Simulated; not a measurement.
A crystal relaxed with r2SCAN in a plane-wave code has space group I-4 (No. 82) and a = 6.202 Å, c = 12.488 Å.

```csv
atom,site,x,y,z
Zn,2a,0.0000,0.0000,0.0000
Xx,2b,0.5000,0.5000,0.0000
Xx,2c,0.0000,0.5000,0.2500
Te,8g,0.2621,0.2165,0.1309
```

r2SCAN gives a direct gap of 1.36 eV at Γ. The HSE06 gap is direct at Γ: 1.69 eV. Meshes: r2SCAN 6×6×6, HSE06 4×4×4.

Q: Which element is Xx?
A. Ga
B. In
C. B
D. Tl

A: B. Xx is In: a 7-atom cell of ZnIn2Te4 started from a crystallographic database. Zn has 4 Te at 2.67 Å; In has 4 Te at 2.82 Å; Te has 1 Zn at 2.67 Å and 2 In at 2.82 Å.

(Simulation; spin polarisation is off.)

No spin-orbit coupling is included; it can move band edges with weight on the heavy atoms by tenths of an eV.

Cost: 6 timed runs behind this (inputs of 7 atoms) took 39 s to 2.5 min of wall time each (median 1.7 min), on 2 threads of AMD EPYC 7R13 (Zen 3), plus one NVIDIA H100 GPU for 2 of the runs. The hosts were shared, and the program was a development build.
